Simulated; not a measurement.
## SCF questions for Cr3Os

We look at Cr3Os: a measured crystal structure (space group Pm-3n), with 8 atoms per cell. Source: COD entry 2106170, which need not be the ambient phase.

```xyz
8
Lattice="4.6842 0.0000 0.0000 0.0000 4.6842 0.0000 0.0000 0.0000 4.6842" Properties=species:S:1:pos:R:3 pbc="T T T"
Cr    1.1710    0.0000    2.3421
Cr    2.3421    3.5131    0.0000
Cr    3.5131    0.0000    2.3421
Cr    2.3421    1.1710    0.0000
Cr    0.0000    2.3421    3.5131
Cr    0.0000    2.3421    1.1710
Os    0.0000    0.0000    0.0000
Os    2.3421    2.3421    2.3421
```

Site labels below count the atoms in this order, from 1.

The calculation used a development build ahead of 0.2.0, DFT, PBE, PAW, plane waves, scalar-relativistic.

```yaml
Plane-wave_cutoff: 420 eV
k-point_mesh: 5×5×5 (Γ-centred)
Occupations: Gaussian smearing, 0.05 eV
Spin: collinear, starting moments Cr1 3.00, Cr2 3.00, Cr3 3.00, Cr4 3.00, Cr5 3.00, Cr6 3.00, Os7 -2.00, Os8 -2.00 μB
```

Site moments are integrals over atomic spheres and don't add up to the total.

The starting density is a sum of atomic densities. β is the mixing step of the charge; the magnetisation has a step of its own, which the program sets unless it is named.

Only one magnetic start was run, with no search, so the state need not be the lowest.

Default run: converged in 24 iterations, non-magnetic, no gap on the k-mesh. The search for lower states is off, and runs that name a mixer don't switch to direct minimisation.

(1) Change to density-residual threshold 1e-11 eV. Does it converge, and to what?

(2) Change to Anderson, β 0.5, history 8, no preconditioner (limit 80 iterations). Does it converge, and to what?

(3) Outcome with Broyden, β 0.7, history 16, no preconditioner (limit 80 iterations)?

(4) Outcome with linear mixing, β 0.1, no preconditioner (limit 80 iterations)?

(5) Rank these settings by the iterations they needed, fewest first.
A. Anderson, β 0.5, history 8, no preconditioner
B. default SCF settings
C. Broyden, β 0.7, history 16, no preconditioner

Answers

(1) Converged in 26 iterations: the same free energy.

(2) Converged in 31 iterations: the same free energy.

(3) Converged in 30 iterations: the same free energy.

(4) Not converged after 80 iterations. The residual is still falling at the end, but too slowly: by 5.0 decades in 80 iterations (from 2.9e+01 to 2.6e-04 eV); the run has run out of iterations.

(5) B (24), C (30), A (31).

Timing: 5 timed runs behind this (inputs of 8 atoms; 1 unconverged or failed) lasted 15 to 33 s of wall time each (median 20 s), on 2 threads of Arm Neoverse V1. Launch command: `dft run input.yaml --threads 2 --pin off --max-ram 5120MiB --backend cpu --events-out ev --progress --plain --runs-dir out`. The hosts were shared with other jobs.
